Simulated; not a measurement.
# InTe: lattice vibrations and screening, part 2 of 4

The task, for InTe: find the equilibrium cell, relax to small forces and stress, compute the phonons at Γ and, if it has a gap, its response to an electric field and read the electric field gradients at the nuclei.

DFT PBEsol, scalar-relativistic, plane waves, PAW. The steps go on from the part before.

## Step 3: Relaxing cell and atoms

File input.yaml:

```yaml
crystal:
  lattice:
    - [-4.30882493, 4.30882493, 3.60053975]
    - [4.30882493, -4.30882493, 3.60053975]
    - [4.30882493, 4.30882493, -3.60053975]
  atoms:
    - { symbol: In, position: [0.75, 0.75, 0.0] }
    - { symbol: In, position: [0.25, 0.25, 0.0] }
    - { symbol: In, position: [0.25, 0.75, 0.5] }
    - { symbol: In, position: [0.75, 0.25, 0.5] }
    - { symbol: Te, position: [0.67917624, 0.17917625, 0.85835249] }
    - { symbol: Te, position: [0.17917625, 0.32082375, 0.5] }
    - { symbol: Te, position: [0.82082376, 0.67917624, 0.5] }
    - { symbol: Te, position: [0.32082375, 0.82082376, 0.14164751] }
basis:
  ecutwfc: 420
kpoints:
  mp_grid: { grid: [6, 6, 6] }
hamiltonian:
  xc: pbesol
scf:
  occupations: { method: gaussian, width: 0.1 }
output:
  forces: true
  stress: true
  eigenvalues: true
  write_density: true
  write_potential: true
  elf: true
  volumetric_format: npy
relax:
  adjacent_minimum: "off"
  f_tol: 0.005
  max_steps: 80
  cell: { stress_tol: 0.05 }
```

On the command line:

```bash
$ dft run input.yaml --threads 2 --pin off --max-ram 7168MiB --backend cpu --events-out ev --progress --plain --runs-dir out
```

Log:

```text
Warning: RAYON_NUM_THREADS=2 ignored (pool sized by the plan → 2); use --threads N
Engine: dft, aarch64-unknown-linux-gnu
Pseudopotentials: kind: paw
Pseudopotential: In, paw, valence charge 13, recommended cutoff 420 eV (normal), In.paw
Pseudopotential: Te, paw, valence charge 16, recommended cutoff 420 eV (normal), Te.paw
Functional definition: PBEsol
  exchange = pbesol_x
  correlation = pbesol_c
Crystal: 8 atoms, lattice volume = 267.390 Å³
Basis set: ecut = 420 eV, 5233 PW (Γ), exchange–correlation on 96×96×96 points (8 copies of the dense FFT grid, shifted against one another)
Bands: 70, of which v1, the nominal top of the filled ones, is band 58 counted from 1 (57 counted from 0)
Symmetry: 16 space group operations
Space group: I4/mcm (ITA 140), of the structure as read, at distance tolerance 6.4e-5 Å
k-points: 30 of 216
Non-local potential: In, projectors of the file, l = 0: 2, l = 1: 2, l = 2: 2, l = 3: 2
Non-local potential: Te, projectors of the file, l = 0: 2, l = 1: 2, l = 2: 2, l = 3: 2
PAW form: soft (Blöchl's): semilocal exchange-correlation on the pseudo side does not see the compensation charge
PAW frozen core: In, regenerated for the run's functional, and the local potential with it (the file was generated under x = pbe(κ = 0.804, μ = 0.2195149727645171), c = pbe(β = 0.06672455060314922))
PAW frozen core: Te, regenerated for the run's functional, and the local potential with it (the file was generated under x = pbe(κ = 0.804, μ = 0.2195149727645171), c = pbe(β = 0.06672455060314922))
PAW one-centre angular grid: In, 590 points (default); XC on 64 Gauss nodes
PAW one-centre angular grid: Te, 590 points (default); XC on 64 Gauss nodes
Initial density: superposition of atomic densities (neutral atoms: chi_scale 0, normalization atom), corrected by the library's trained network
Initial wavefunctions: pseudopotential atomic-orbital guess
Functional: x = pbesol(κ = 0.804, μ = 0.12345679012345678), c = pbesol(β = 0.046)
SCF iter   1: F=—  HF=-49709.579614 eV  |F-HF|=—  |Δ(HF+E_count)|=         —  Δρ=2.26e-3  dr2=1.32e-2  ethr=1.77e-3  ⟨swp⟩=7.5  Hψ=8563  notcnv=0  defer=4
preconditioner: auto → Resta (q_TF=auto, 2.374 Å⁻¹)  ε∞=3.4  [insulator: Δε(μ)=0.165 eV  Ē_g=12.786 eV  σ=0.100 eV  W_gap=0.57  n_scr=70 (ndim 8)  ℏωp=19.8 eV  f_vac=0.000  D(μ)=0.20/eV (n_scr^D=0)  ε∞_Penn≈3.4]
SCF iter   2: F=—  HF=-49709.567067 eV  |F-HF|=—  |Δ(HF+E_count)|=   1.25e-2  Δρ=1.25e-3  dr2=3.99e-3  ethr=1.14e-5  ⟨swp⟩=2.0  Hψ=3568  notcnv=0  defer=4
SCF iter   3: F=—  HF=-49709.566703 eV  |F-HF|=—  |Δ(HF+E_count)|=   3.64e-4  Δρ=5.50e-4  dr2=5.14e-4  ethr=3.44e-6  ⟨swp⟩=2.0  Hψ=3681  notcnv=0  defer=4
SCF iter   4: F=—  HF=-49709.566434 eV  |F-HF|=—  |Δ(HF+E_count)|=   2.69e-4  Δρ=9.21e-5  dr2=3.00e-5  ethr=4.43e-7  ⟨swp⟩=2.0  Hψ=3668  notcnv=0  defer=4
SCF iter   5: F=—  HF=-49709.566551 eV  |F-HF|=—  |Δ(HF+E_count)|=   1.17e-4  Δρ=3.76e-5  dr2=6.45e-6  ethr=2.59e-8  ⟨swp⟩=3.0  Hψ=3263  notcnv=0  defer=4
SCF iter   6: F=—  HF=-49709.566551 eV  |F-HF|=—  |Δ(HF+E_count)|=   7.41e-7  Δρ=7.99e-6  dr2=2.02e-7  ethr=5.56e-9  ⟨swp⟩=2.0  Hψ=2781  notcnv=0  defer=4
SCF iter   7: F=-49709.566551 eV  HF=-49709.566551 eV  |F-HF|=8.73e-9  |Δ(HF+E_count)|=   8.66e-8  Δρ=2.06e-6  dr2=1.44e-8  ethr=8.62e-11  ⟨swp⟩=14.2  Hψ=15013  notcnv=0
SCF 1 converged in 7 iterations: F = -49709.566551 eV  dr2 = 1.44e-8
relax step   1: F+E_penalty+E_count = -49709.56655062 eV  Δ(F+E_penalty+E_count) = +0.000e0 eV  max|allowed force component| = 7.956e-2 eV/Å  Δτ_max = 0.0000 Å  P = -1.586 GPa  Ω = 267.390 Å³  (7 SCF iters, dr2 threshold 1.00e-7 eV, accepted)
Crystal: 8 atoms, lattice volume = 249.506 Å³
Basis set: ecut = 420 eV, 4915 PW (Γ), exchange–correlation on 96×96×96 points (8 copies of the dense FFT grid, shifted against one another)
Initial density: handed on by an earlier stage of this run
Initial wavefunctions: those handed on with the density
iter 1 solved again at ethr=2.72e-5 eV; its pass at ethr=3.10e-3 eV (dr2=3.15e-2 eV) is discarded
SCF iter   1: F=—  HF=-49709.717392 eV  |F-HF|=—  |Δ(HF+E_count)|=         —  Δρ=3.09e-3  dr2=3.20e-2  ethr=2.72e-5  ⟨swp⟩=2.1  Hψ=10478  notcnv=0
preconditioner: auto → Kerker (q_TF=auto, 2.401 Å⁻¹)  [metal: Δε(μ)=0.078 eV  Ē_g=12.954 eV  σ=0.100 eV  W_gap=0.40  n_scr=62 (ndim 8)  ℏωp=20.5 eV  f_vac=0.000  D(μ)=0.67/eV (n_scr^D=0)]
SCF iter   2: F=—  HF=-49709.710822 eV  |F-HF|=—  |Δ(HF+E_count)|=   6.57e-3  Δρ=1.70e-3  dr2=1.38e-2  ethr=2.72e-5  ⟨swp⟩=1.0  Hψ=2100  notcnv=0
SCF iter   3: F=—  HF=-49709.707067 eV  |F-HF|=—  |Δ(HF+E_count)|=   3.76e-3  Δρ=3.77e-4  dr2=2.05e-3  ethr=1.19e-5  ⟨swp⟩=2.0  Hψ=2389  notcnv=0
SCF iter   4: F=—  HF=-49709.706537 eV  |F-HF|=—  |Δ(HF+E_count)|=   5.29e-4  Δρ=1.64e-4  dr2=2.62e-4  ethr=1.77e-6  ⟨swp⟩=2.0  Hψ=2446  notcnv=0
SCF iter   5: F=—  HF=-49709.706568 eV  |F-HF|=—  |Δ(HF+E_count)|=   3.03e-5  Δρ=4.53e-5  dr2=7.94e-6  ethr=2.26e-7  ⟨swp⟩=2.0  Hψ=2610  notcnv=0
SCF iter   6: F=-49709.706567 eV  HF=-49709.706567 eV  |F-HF|=1.32e-7  |Δ(HF+E_count)|=   7.46e-7  Δρ=1.45e-5  dr2=6.81e-7  ethr=6.90e-10  ⟨swp⟩=11.1  Hψ=17694  notcnv=0
SCF 2 converged in 6 iterations: F = -49709.706567 eV  dr2 = 6.81e-7
relax step   2: F+E_penalty+E_count = -49709.70656686 eV  Δ(F+E_penalty+E_count) = -1.400e-1 eV  max|allowed force component| = 1.051e-2 eV/Å  Δτ_max = 0.0841 Å  P = -0.402 GPa  Ω = 249.506 Å³  energy of the carried Pulay correction = +3.446e-3 eV  (6 SCF iters, dr2 threshold 8.00e-7 eV, accepted)
Crystal: 8 atoms, lattice volume = 243.444 Å³
Basis set: ecut = 420 eV, 4727 PW (Γ), exchange–correlation on 96×96×96 points (8 copies of the dense FFT grid, shifted against one another)
iter 1 solved again at ethr=2.56e-6 eV; its pass at ethr=3.10e-3 eV (dr2=2.97e-3 eV) is discarded
SCF iter   1: F=—  HF=-49709.723521 eV  |F-HF|=—  |Δ(HF+E_count)|=         —  Δρ=1.03e-3  dr2=3.02e-3  ethr=2.56e-6  ⟨swp⟩=2.3  Hψ=11054  notcnv=0
preconditioner: auto → Kerker (q_TF=auto, 2.411 Å⁻¹)  [metal: Δε(μ)=0.078 eV  Ē_g=12.987 eV  σ=0.100 eV  W_gap=0.38  n_scr=62 (ndim 8)  ℏωp=20.7 eV  f_vac=0.000  D(μ)=0.85/eV (n_scr^D=0)]
SCF iter   2: F=—  HF=-49709.722944 eV  |F-HF|=—  |Δ(HF+E_count)|=   5.77e-4  Δρ=5.82e-4  dr2=1.29e-3  ethr=2.56e-6  ⟨swp⟩=1.0  Hψ=2100  notcnv=0
SCF iter   3: F=—  HF=-49709.722628 eV  |F-HF|=—  |Δ(HF+E_count)|=   3.17e-4  Δρ=1.15e-4  dr2=1.77e-4  ethr=1.11e-6  ⟨swp⟩=2.1  Hψ=2484  notcnv=0
SCF iter   4: F=—  HF=-49709.722677 eV  |F-HF|=—  |Δ(HF+E_count)|=   4.95e-5  Δρ=4.56e-5  dr2=2.21e-5  ethr=1.52e-7  ⟨swp⟩=2.0  Hψ=2425  notcnv=0
SCF iter   5: F=-49709.722671 eV  HF=-49709.722671 eV  |F-HF|=2.83e-7  |Δ(HF+E_count)|=   5.86e-6  Δρ=1.20e-5  dr2=6.05e-7  ethr=6.90e-10  ⟨swp⟩=11.1  Hψ=17200  notcnv=0
SCF 3 converged in 5 iterations: F = -49709.722671 eV  dr2 = 6.05e-7
relax step   3: F+E_penalty+E_count = -49709.72267085 eV  Δ(F+E_penalty+E_count) = -1.610e-2 eV  max|allowed force component| = 1.936e-2 eV/Å  Δτ_max = 0.0246 Å  P = +0.161 GPa  Ω = 243.444 Å³  energy of the carried Pulay correction = +4.709e-3 eV  (5 SCF iters, dr2 threshold 8.00e-7 eV, accepted)
[... 10 lines left out ...]
relax step   4: F+E_penalty+E_count = -49709.72440935 eV  Δ(F+E_penalty+E_count) = -1.738e-3 eV  max|allowed force component| = 2.227e-2 eV/Å  Δτ_max = 0.0105 Å  P = -0.085 GPa  Ω = 243.610 Å³  energy of the carried Pulay correction = +4.674e-3 eV  (5 SCF iters, dr2 threshold 3.68e-7 eV, accepted)
[... 10 lines left out ...]
relax step   5: F+E_penalty+E_count = -49709.72473329 eV  Δ(F+E_penalty+E_count) = -3.239e-4 eV  max|allowed force component| = 4.836e-3 eV/Å  Δτ_max = 0.0057 Å  P = +0.009 GPa  Ω = 243.544 Å³  energy of the carried Pulay correction = +4.688e-3 eV  (5 SCF iters, dr2 threshold 3.10e-8 eV, accepted)
Initial wavefunctions: pseudopotential atomic-orbital guess (no wavefunctions were taken with the density)
iter 1 solved again at ethr=4.77e-7 eV; its pass at ethr=3.10e-3 eV (dr2=5.53e-4 eV) is discarded
SCF iter   1: F=—  HF=-49709.720545 eV  |F-HF|=—  |Δ(HF+E_count)|=         —  Δρ=1.21e-4  dr2=6.04e-6  ethr=4.77e-7  ⟨swp⟩=3.0  Hψ=13864  notcnv=0
SCF iter   2: F=—  HF=-49709.720485 eV  |F-HF|=—  |Δ(HF+E_count)|=   6.06e-5  Δρ=5.97e-5  dr2=1.44e-6  ethr=5.20e-9  ⟨swp⟩=2.6  Hψ=3817  notcnv=0
SCF iter   3: F=—  HF=-49709.720486 eV  |F-HF|=—  |Δ(HF+E_count)|=   9.89e-7  Δρ=1.27e-5  dr2=1.54e-7  ethr=1.24e-9  ⟨swp⟩=2.6  Hψ=3999  notcnv=0
SCF iter   4: F=—  HF=-49709.720486 eV  |F-HF|=—  |Δ(HF+E_count)|=  9.24e-10  Δρ=1.02e-6  dr2=3.52e-9  ethr=1.33e-10  ⟨swp⟩=2.1  Hψ=3167  notcnv=0
SCF iter   5: F=—  HF=-49709.720486 eV  |F-HF|=—  |Δ(HF+E_count)|=  6.77e-10  Δρ=3.38e-7  dr2=5.75e-10  ethr=3.03e-12  ⟨swp⟩=2.0  Hψ=3216  notcnv=0
SCF iter   6: F=-49709.720486 eV  HF=-49709.720486 eV  |F-HF|=2.91e-11  |Δ(HF+E_count)|=  1.31e-10  Δρ=1.25e-7  dr2=7.72e-11  ethr=1.00e-12  ⟨swp⟩=6.0  Hψ=11604  notcnv=0
SCF 6 converged in 6 iterations: F = -49709.720486 eV  dr2 = 7.72e-11
relax step   6: F+E_penalty+E_count = -49709.72048553 eV  Δ(F+E_penalty+E_count) = +4.248e-3 eV  max|allowed force component| = 4.965e-3 eV/Å  Δτ_max = 0.0000 Å  P = +0.001 GPa  Ω = 243.544 Å³  stress off target by 1.81e-2 GPa  SCF on the basis re-selected at this cell (its energy is not comparable with the rows above)  (6 SCF iters)
basis re-selected at this cell: Δ(F+E_penalty+E_count) = +4.248e-3 eV, ΔP = -0.008 GPa vs the last step (what re-selecting the basis moved, of the pressure what is left beyond the Pulay correction that the steps carried, after the strain that the cell walked since its last selection, with what the two solves' SCF thresholds leave and, on support functions, any second-order correction that the steps lacked; it is no measure of the basis error at this ecutwfc). This SCF's stress stands 1.81e-2 GPa from its target on what of the cell is left free (relax.cell.stress_tol is 5.00e-2 GPa) and its largest allowed force component is 4.96e-3 eV/Å (relax.f_tol is 5.00e-3 eV/Å): within both
SCF converged after 6 iterations
Free energy (F): -49709.720486 eV
Harris-Foulkes:  -49709.720486 eV  (|F-HF|=2.91e-11)
Internal energy: -49709.714903 eV  (E = F + TS)
E sigma→0 (E₀):  -49709.717694 eV
Entropy (-TS):   -0.005582 eV (-0.698 meV/atom)
Fermi energy:    9.234799 eV
--- Per-component energies (eV) ---
  E_band       = -1178.590828
  E_kinetic    = 1689.427144
  E_local      = -9571.585399  (includes V_loc(G=0)·N_el)
  E_nonlocal   = 240.723734
  E_hartree    = 4999.024942
  E_xc         = -1349.368523
  E_vxc        = -817.833131  (∫ρ·V_xc dr)
  E_paw        = -34665.877548  (= ΣΔE_a)
  E_vpaw       = -2717.372575  (= ΣTr[D̂ρ^β])
  E_aug_tail   = -0.000643  (compensation charges beyond the density's cutoff)
  E_ewald      = -11054.501482
  E_core_change = 2.442871  (= ΣΔE_core)
  E_smearing   = -0.005582  (= −TS)
  E_closure    = -0.000000  (closes the sum)
  Σ components = -49709.720486   (vs F -49709.720486, Δ=0.00e0)
--- Forces (eV/Å), atoms counted from 1 ---
  atom   1  In    -0.00000000     0.00000000     0.00000000
  atom   2  In     0.00000000    -0.00000000     0.00000000
  atom   3  In     0.00000000    -0.00000000     0.00000000
  atom   4  In     0.00000000     0.00000000     0.00000000
  atom   5  Te     0.00496481     0.00496481     0.00000000
  atom   6  Te    -0.00496481     0.00496481     0.00000000
  atom   7  Te     0.00496481    -0.00496481     0.00000000
  atom   8  Te    -0.00496481    -0.00496481     0.00000000
  max |Σ_I F_I| component: 3.47e-18 eV/Å
--- Stress (GPa, compression-positive) ---
        0.011041       0.000000       0.000000
        0.000000       0.011041      -0.000000
        0.000000       0.000000      -0.018114
  P = ⅓ Tr σ = 0.0013 GPa (0.013 kbar)
--- Band table (eV; the first three rows and the last of 30) ---
  k-point 0: bands = ["-27.7157", "-27.7157", "-27.7147", "-27.7138", "-27.7099", "-27.7091", "-27.7068", "-27.7068", "-27.6423", "-27.6416", "-27.6405", "-27.6405", "-27.6267", "-27.6261", "-27.6261", "-27.6249", "-27.6131", "-27.6127", "-27.6111", "-27.6111", "-5.9658", "-5.9658", "-5.9074", "-5.8850", "-5.7974", "-5.7836", "-5.7836", "-5.7610", "-5.7467", "-5.6821", "-5.2843", "-5.2256", "-5.2256", "-5.1941", "-5.1687", "-5.1660", "-5.1625", "-5.1389", "-5.1389", "-5.0923", "-3.2962", "-1.8264", "-1.4460", "-1.4460", "3.2731", "3.7024", "4.4461", "4.7687", "4.7687", "4.9118", "4.9118", "5.3283", "5.4707", "5.5426", "7.4254", "7.4254", "8.1011", "8.1822", "10.3767", "11.2720", "12.1114", "12.4732", "12.4732", "13.2106", "13.2106", "13.7456", "13.7456", "13.7608", "14.1957", "14.1957"]
  k-point 1: bands = ["-27.7158", "-27.7157", "-27.7146", "-27.7138", "-27.7098", "-27.7091", "-27.7069", "-27.7068", "-27.6422", "-27.6416", "-27.6405", "-27.6405", "-27.6266", "-27.6261", "-27.6260", "-27.6250", "-27.6130", "-27.6127", "-27.6111", "-27.6111", "-5.9655", "-5.9639", "-5.9073", "-5.8818", "-5.7983", "-5.7838", "-5.7836", "-5.7606", "-5.7464", "-5.6821", "-5.2841", "-5.2266", "-5.2235", "-5.1927", "-5.1701", "-5.1666", "-5.1625", "-5.1391", "-5.1389", "-5.0928", "-3.2171", "-1.8829", "-1.5423", "-1.4578", "3.1265", "3.4586", "4.4779", "4.5237", "4.8571", "4.9040", "5.2269", "5.5743", "5.7429", "6.0248", "7.0198", "7.9037", "8.1370", "8.2312", "10.0820", "10.9258", "11.5918", "12.3576", "12.4225", "12.7821", "13.0944", "13.1528", "13.4441", "13.6169", "14.0924", "14.4189"]
  k-point 2: bands = ["-27.7158", "-27.7157", "-27.7144", "-27.7139", "-27.7096", "-27.7090", "-27.7071", "-27.7068", "-27.6421", "-27.6418", "-27.6405", "-27.6405", "-27.6263", "-27.6261", "-27.6260", "-27.6254", "-27.6129", "-27.6127", "-27.6112", "-27.6111", "-5.9649", "-5.9600", "-5.9073", "-5.8755", "-5.8001", "-5.7843", "-5.7836", "-5.7598", "-5.7457", "-5.6821", "-5.2836", "-5.2285", "-5.2193", "-5.1899", "-5.1730", "-5.1680", "-5.1625", "-5.1397", "-5.1389", "-5.0939", "-3.0041", "-2.0781", "-1.7086", "-1.4813", "3.0995", "3.1707", "3.9978", "4.1724", "5.0339", "5.0422", "6.0288", "6.1263", "6.6584", "6.7394", "6.8198", "7.8677", "8.0535", "8.2417", "10.1956", "10.2335", "10.7874", "11.1229", "11.6484", "12.1605", "12.6235", "13.4743", "13.4938", "13.5946", "13.7409", "14.3835"]
  k-point 29: bands = ["-27.7159", "-27.7158", "-27.7141", "-27.7141", "-27.7090", "-27.7090", "-27.7075", "-27.7070", "-27.6419", "-27.6419", "-27.6405", "-27.6405", "-27.6267", "-27.6259", "-27.6259", "-27.6251", "-27.6127", "-27.6127", "-27.6113", "-27.6112", "-5.9579", "-5.9579", "-5.9075", "-5.8604", "-5.8051", "-5.7847", "-5.7847", "-5.7617", "-5.7472", "-5.6838", "-5.2821", "-5.2171", "-5.2171", "-5.1803", "-5.1784", "-5.1702", "-5.1591", "-5.1397", "-5.1397", "-5.0953", "-2.1946", "-2.1946", "-2.1929", "-1.9600", "2.4056", "2.4999", "2.9489", "6.0839", "6.2434", "6.2564", "6.4182", "6.4182", "7.0673", "7.0673", "7.5535", "7.5535", "8.0966", "9.2876", "9.6433", "10.3661", "10.9313", "10.9313", "11.0316", "11.0316", "11.3116", "11.4439", "12.2140", "12.2140", "13.2296", "13.5997"]
--- Relaxed structure (5 steps of the walk, 5 accepted, 1 SCFs on fresh bases) ---
  F+E_penalty+E_count = -49709.72048553 eV   max|allowed force component| = 4.965e-3 eV/Å   (the final SCF, on the basis selected at the relaxed cell)
  cell:  # Å, volume = 243.5442 Å³
    - [-4.145941272600641, 4.145941272600641, 3.542187569237799]
    - [4.145941272600641, -4.145941272600641, 3.542187569237799]
    - [4.145941272600641, 4.145941272600641, -3.542187569237799]
  atoms:
    - { symbol: In, position: [0.75, 0.75, -1.0064945223806169e-19] }
    - { symbol: In, position: [0.24999999999999997, 0.24999999999999997, -1.006494522380618e-19] }
    - { symbol: In, position: [0.24999999999999997, 0.75, 0.5] }
    - { symbol: In, position: [0.75, 0.24999999999999997, 0.5] }
    - { symbol: Te, position: [0.6884878892089907, 0.18848788920899062, 0.8769757784179812] }
    - { symbol: Te, position: [0.1884878892089906, 0.31151211079100954, 0.5] }
    - { symbol: Te, position: [0.8115121107910096, 0.6884878892089907, 0.5000000000000001] }
    - { symbol: Te, position: [0.3115121107910095, 0.8115121107910096, 0.1230242215820189] }
```

It took 1.9 min on 2 threads of Arm Neoverse V2, shared host; peak memory 0.83 GiB.

The steps of the relaxation:

```csv
step,energy from step 1 (eV/cell),largest force component (eV/Å),pressure (GPa),volume (Å³)
1,0.0000,0.0796,-1.59,267.39
2,-0.1400,0.0105,-0.40,249.51
3,-0.1561,0.0194,0.16,243.44
4,-0.1579,0.0223,-0.08,243.61
5,-0.1582,0.0048,0.01,243.54
6,-0.1539,0.0050,0.00,243.54
```

Step 1 is the start. Step 6 repeats the geometry before it on a plane-wave basis chosen anew for that cell, so its energy need not be comparable with the rows above.

Lengths and angles in the start's conventional setting:

|  | before | after | change |
| --- | --- | --- | --- |
| a (Å) | 8.618 | 8.292 | -3.8 % |
| b (Å) | 8.618 | 8.292 | -3.8 % |
| c (Å) | 7.201 | 7.084 | -1.6 % |
| volume (Å³/atom) | 33.42 | 30.44 | -8.9 % |
| shortest distance (Å) | 2.830 | 2.832 | +0.1 % |
| space group (0.01 Å) | I4/mcm | I4/mcm | same |

Forces and stress were held to the start's 16 operations: a distortion of lower symmetry was not tested.

The maps below are laid out on this run's own conventional cell (a, b, c = 8.292, 8.292, 7.084 Å).

Density in a lattice plane of the grid's cell (edges 8.29 and 7.08 Å, at 0.000 of the third edge), which holds In.

Ten even steps from ' ' (0.05 e/Å³) to '@' (11.07 e/Å³):
```
                                                
                                                
--..                  ..--..                  ..
@@**..              ..**@@**..              ..**
@@**..              ..**@@**..              ..**
--..                  ..--..                  ..
                                                
                                                
                                                
                                                
                                                
--..                  ..--..                  ..
@@**..              ..**@@**..              ..**
@@**..              ..**@@**..              ..**
--..                  ..--..                  ..
                                                
                                                
                                                
```
Columns run along the first of these edges and rows up along the second, over one cell in 24 and 18 even steps from the bottom left corner. Atoms in the plane (fractional): In at (0.00, 0.75), In at (0.00, 0.25), In at (0.50, 0.25), In at (0.50, 0.75).

ELF in the same plane.

Values, 10 rows by 12 columns:
```
0.29 0.25 0.14 0.28 0.39 0.24 0.23 0.24 0.39 0.28 0.14 0.25
0.01 0.28 0.23 0.09 0.24 0.24 0.01 0.24 0.24 0.09 0.23 0.28
0.01 0.28 0.23 0.09 0.24 0.24 0.01 0.24 0.24 0.09 0.23 0.28
0.29 0.25 0.14 0.28 0.39 0.24 0.23 0.24 0.39 0.28 0.14 0.25
0.13 0.11 0.14 0.42 0.46 0.27 0.15 0.27 0.46 0.42 0.14 0.11
0.29 0.25 0.14 0.28 0.39 0.24 0.23 0.24 0.39 0.28 0.14 0.25
0.01 0.28 0.23 0.09 0.24 0.24 0.01 0.24 0.24 0.09 0.23 0.28
0.01 0.28 0.23 0.09 0.24 0.24 0.01 0.24 0.24 0.09 0.23 0.28
0.29 0.25 0.14 0.28 0.39 0.24 0.23 0.24 0.39 0.28 0.14 0.25
0.13 0.11 0.14 0.42 0.46 0.27 0.15 0.27 0.46 0.42 0.14 0.11
```
Columns run along the first of these edges and rows up along the second, over one cell in 12 and 10 even steps from the bottom left corner. Atoms in the plane (fractional): In at (0.00, 0.75), In at (0.00, 0.25), In at (0.50, 0.25), In at (0.50, 0.75).

Both are smooth fields of the valence electrons: close to the nuclei they are not physical.

The highest ELF values outside the cores: 0.72 beside Te, off the lines to its neighbours, 1.3 Å from Te; 0.66 on the Te–In line, 1.3 Å from Te.

(Part 2 of 4 ends here.)
